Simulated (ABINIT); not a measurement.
## BeTe: equation of state with BLYP+D3

BeTe:

```
Te Be
1.0
     0.00000    2.77000    2.77000
     2.77000    0.00000    2.77000
     2.77000    2.77000    0.00000
Te Be
1 1
Direct
  0.75000 0.75000 0.75000
  0.00000 0.00000 0.00000
```

```json
{
 "Program": "ABINIT 10.8.3 (patched build)",
 "Task": "equation of state",
 "Functional": "BLYP",
 "Dispersion": "D3",
 "Potentials or basis": "JTH PAW PBE v2.0",
 "Cutoff": "408 eV",
 "k mesh": "8 × 8 × 8",
 "Occupations": "fermi-dirac, width 0.05 eV",
 "Spin": "no spin polarisation"
}
```

The equilibrium volume is 22.90 Å³/atom (rough: see the caveat) and the bulk modulus is 50 GPa (rough).

Energy against volume, from the lowest point:
| volume (Å³/atom) | energy (meV/atom) |
| --- | --- |
| 19.979 | 73.29 |
| 20.404 | 51.40 |
| 20.829 | 33.45 |
| 21.254 | 20.20 |
| 21.679 | 10.14 |
| 22.104 | 3.75 |
| 22.529 | 0.00 |

Run time: 54 s on 1 thread of Arm Neoverse V1, with other jobs on the host, peak memory 0.13 GiB.

Caveat: the cutoff is too short for stress, so the log's stress isn't used; pressures at fixed basis lie under the slope of the energies; the minimum lies near or beyond the end of the volumes run; the PAW data sets were made with another functional, which shifts forces and pressure a little. The run has no spin-orbit coupling, so splittings on Te are missing.
